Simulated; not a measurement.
## MgO: input and output of an SCF run

System: MgO, an experimental structure (space group Fm-3m); the cell holds 2 atoms. Source: COD entry 4001314; it may be a high-temperature, high-pressure or metastable form.

The calculation used DFT, PBE, PAW, plane waves, scalar-relativistic.

Input file:

```yaml
crystal:
  lattice:
    - [0.0, 2.10521, 2.10521]
    - [2.10521, 0.0, 2.10521]
    - [2.10521, 2.10521, 0.0]
  atoms:
    - { symbol: Mg, position: [0.0, 0.0, 0.0] }
    - { symbol: O, position: [0.5, 0.5, 0.5] }
hamiltonian:
  xc: pbe
  pseudopotentials: { kind: paw }
basis:
  ecutwfc: 420
kpoints:
  mp_grid: { grid: [8, 8, 8] }
scf:
  occupations: { method: fermi_dirac, width: 0.03 }
  lower_state_search: "off"
  convergence: { dr2_threshold: "1e-3 eV" }
output:
  forces: true
  stress: true
```

Launched as:
```sh
dft run input.yaml --threads 2 --pin off --max-ram 5120MiB --backend cpu --events-out ev --progress --plain --runs-dir out
```

Output (shortened):

```
Warning: scf.convergence.dr2_threshold = 1e-3 eV is looser than this run's default, which is 1e-7 eV or tighter. The error in the forces grows as the threshold's square root, so leave the key out unless less accurate forces are enough
Warning: output.stress: scf.convergence.dr2_threshold = 1e-3 eV is looser than the 2e-10 eV advised for a printed stress (1e-10 eV for each atom of the cell: 2). [...]
Pseudopotentials: kind: paw
Pseudopotential: Mg, paw, valence charge 10, recommended cutoff 420 eV (normal), Mg.paw
Pseudopotential: O, paw, valence charge 6, recommended cutoff 420 eV (normal), O.paw
Functional definition: PBE
Crystal: 2 atoms, lattice volume = 18.660 Å³
Basis set: ecut = 420 eV, 339 PW (Γ), exchange–correlation on 40×40×40 points (8 copies of the dense FFT grid, shifted against one another)
Bands: 12, of which v1, the nominal top of the filled ones, is band 8 counted from 1 (7 counted from 0)
Symmetry: 48 space group operations
Space group: Fm-3m (ITA 225), of the structure as read, at distance tolerance 2.7e-5 Å
k-points: 29 of 512
Non-local potential: Mg, projectors of the file, l = 0: 3, l = 1: 2, l = 2: 1
Non-local potential: O, projectors of the file, l = 0: 2, l = 1: 2, l = 2: 1
Initial density: superposition of atomic densities (neutral atoms: chi_scale 0, normalization atom), corrected by the library's trained network
Initial wavefunctions: pseudopotential atomic-orbital guess
Functional: x = pbe(κ = 0.804, μ = 0.2195149727645171), c = pbe(β = 0.06672455060314922)
SCF iter   1: F=—  HF=-2494.129708 eV  |F-HF|=—  |Δ(HF+E_count)|=         —  Δρ=5.79e-4  dr2=7.91e-6  ethr=1.77e-3  ⟨swp⟩=5.9  Hψ=2024  notcnv=0
preconditioner: auto → none  [insulator: Δε(μ)=4.753 eV  Ē_g=18.556 eV  σ=0.030 eV  W_gap=1.00  n_scr=8 (ndim 8)  ℏωp=24.3 eV  f_vac=0.000  D(μ)=0.00/eV (n_scr^D=0)  ε∞_Penn≈2.7]
iter 2 did not close the SCF: its close was put off for the readings that it lacked (scf_convergence_deferred on its scf_iter line)
SCF iter   2: F=-2494.130192 eV  HF=-2494.130162 eV  |F-HF|=3.03e-5  |Δ(HF+E_count)|=   4.54e-4  Δρ=4.06e-4  dr2=1.32e-5  ethr=4.95e-8  ⟨swp⟩=3.7  Hψ=1036  notcnv=0
iter 3 did not close the SCF: its close was put off for the readings that it lacked (scf_convergence_deferred on its scf_iter line)
SCF iter   3: F=-2494.130197 eV  HF=-2494.130180 eV  |F-HF|=1.71e-5  |Δ(HF+E_count)|=   1.76e-5  Δρ=2.41e-4  dr2=3.97e-6  ethr=4.95e-8  ⟨swp⟩=2.0  Hψ=558  notcnv=0
iter 4 did not close the SCF: its close was put off for the readings that it lacked (scf_convergence_deferred on its scf_iter line)
SCF iter   4: F=-2494.130198 eV  HF=-2494.130199 eV  |F-HF|=1.48e-7  |Δ(HF+E_count)|=   1.89e-5  Δρ=4.29e-5  dr2=1.53e-7  ethr=2.48e-8  ⟨swp⟩=2.0  Hψ=551  notcnv=0
iter 5 did not close the SCF: its close was put off for the readings that it lacked (scf_convergence_deferred on its scf_iter line)
SCF iter   5: F=-2494.130198 eV  HF=-2494.130198 eV  |F-HF|=1.79e-8  |Δ(HF+E_count)|=   4.57e-8  Δρ=1.24e-5  dr2=1.41e-8  ethr=9.58e-10  ⟨swp⟩=2.1  Hψ=564  notcnv=0
SCF iter   6: F=-2494.130198 eV  HF=-2494.130198 eV  |F-HF|=2.49e-9  |Δ(HF+E_count)|=   7.83e-9  Δρ=4.53e-6  dr2=2.07e-9  ethr=8.80e-11  ⟨swp⟩=1.0  Hψ=1093  notcnv=0
SCF 1 converged in 6 iterations: F = -2494.130198 eV  dr2 = 2.07e-9
  greatest PAW one-centre occupation: 1.000 electrons in one spin orbital (limit 2), on the Mg atom at site 0 (counted from 0), in its partial waves of l = 0
SCF converged after 6 iterations
Free energy (F): -2494.130198 eV
Harris-Foulkes:  -2494.130198 eV  (|F-HF|=2.49e-9)
Internal energy: -2494.130198 eV  (E = F + TS)
E sigma→0 (E₀):  -2494.130198 eV
Fermi energy:    10.545710 eV
--- Per-component energies (eV) ---
  E_band       = -292.291955
  E_kinetic    = 255.887347
  E_local      = -1601.684744  (includes V_loc(G=0)·N_el)
  E_nonlocal   = 142.815524
  E_hartree    = 554.106625
  E_xc         = -105.303555
  E_vxc        = -134.949886  (∫ρ·V_xc dr)
  E_paw        = -450.084392  (= ΣΔE_a)
  E_vpaw       = -62.574570  (= ΣTr[D̂ρ^β])
  E_aug_tail   = 0.002521  (compensation charges beyond the density's cutoff)
  E_ewald      = -1289.869525
  E_smearing   = -0.000000  (= −TS)
  E_closure    = 0.000000  (closes the sum)
  Σ components = -2494.130198   (vs F -2494.130198, Δ=0.00e0)
--- Forces (eV/Å), atoms counted from 1 ---
  atom   1  Mg    -0.00000000     0.00000000     0.00000000
  atom   2  O      0.00000000    -0.00000000     0.00000000
  max |Σ_I F_I| component: 2.15e-29 eV/Å
--- Stress (GPa, compression-positive) ---
        4.873832      -0.000000       0.000000
        0.000000       4.873832      -0.000000
        0.000000      -0.000000       4.873832
  P = ⅓ Tr σ = 4.8738 GPa (48.738 kbar)
```

Gaps of semilocal functionals run low against measured ones.

One setting is poor on purpose (density-residual threshold 1e-3 eV), but does no harm here: the energy is within 1 meV/atom of the default run's.

The run took 0.45 s on 2 threads of Arm Neoverse V1, on a shared host, peak memory 0.24 GiB.
